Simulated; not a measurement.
Space group Cmcm (No. 63). a = 6.009 Å, b = 10.711 Å, c = 5.106 Å, α = 90.00°, β = 90.00°, γ = 90.00°
| atom | site | symmetry | x | y | z |
| --- | --- | --- | --- | --- | --- |
| Cs | 4c | m2m | 0.5000 | 0.8115 | 0.7500 |
| Cu | 4a | 2/m.. | 0.0000 | 0.0000 | 0.5000 |
| O | 4c | m2m | 0.0000 | 0.8768 | 0.7500 |

Equation of state of this CsCuO structure (not necessarily the ground state), with shape and atoms relaxed at each volume where symmetry leaves them free. The calculation used an electronic-structure code, DFT PBE, scalar-relativistic, plane waves, PAW.

Cutoff 420 eV; k points 6×6×6 on the computed 6-atom cell (Γ-centred); Gaussian smearing, width 0.02 eV; no spin polarisation.

| V (Å³/atom) | E − E(largest V) (meV/atom) | P (GPa) | gap on mesh (eV) |
| --- | --- | --- | --- |
| 25.744 | 1.16 | 1.33 | 1.17 |
| 26.566 | -3.79 | 0.64 | 1.19 |
| 27.388 | -5.39 | 0.00 | 1.19 |
| 28.209 | -3.97 | -0.54 | 1.16 |
| 29.031 | 0.00 | -1.00 | 1.14 |

Task: Fit a third-order Birch–Murnaghan equation to E(V).

Result: V0 = 27.39 Å³/atom, B0 = 19 GPa, B0' = 3.4.

Spin-orbit coupling is left out, which matters for the bands of heavy elements.

Wall time of the runs with 6 atoms in the input, where recorded: PBE fixed-volume relaxation (4 runs), 90 s to 2.5 min each; PBE cell relaxation, 2.7 min. They ran on one thread (processor not recorded). The times give a sense of scale, and aren't a controlled comparison. The program was a development build.
